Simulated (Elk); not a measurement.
# CuPd: single point with PBEsol

CuPd:

```xyz
2
Lattice="1.3546 0.7821 4.2190 -1.3546 0.7821 4.2190 0.0000 -1.5641 4.2190" Properties=species:S:1:pos:R:3 pbc="T T T"
Pd    0.0000    0.0000    6.3284
Cu    0.0000    0.0000    0.0000
```

The cell comes from a database or a generator and needn't be the stable form of this composition.

- Program: Elk 11.2.3 (patched build)
- Task: single point
- Functional: PBEsol
- Potentials or basis: APW+lo converged
- rgkmax: 10
- k mesh: 11 × 11 × 11
- Occupations: fermi-dirac, width 0.05 eV
- Spin: no spin polarisation

| Item | Value |
| --- | --- |
| Band gap on the k mesh | none (metal or under the smearing width) |
| Density of states at the Fermi level | 0.70 states/eV per cell |

Levels at points of the mesh, in eV from the Fermi level:
```
           k point  band 16  band 17  band 18  band 19  band 20  band 21
(0.00, 0.00, 0.00)    -1.48    -0.39    -0.39     0.61     6.51    17.12
```

Wall time 4.7 min on 2 threads of Arm Neoverse V1 (shared host), peak memory 0.24 GiB.

Caveat: some core charge leaks from the spheres.
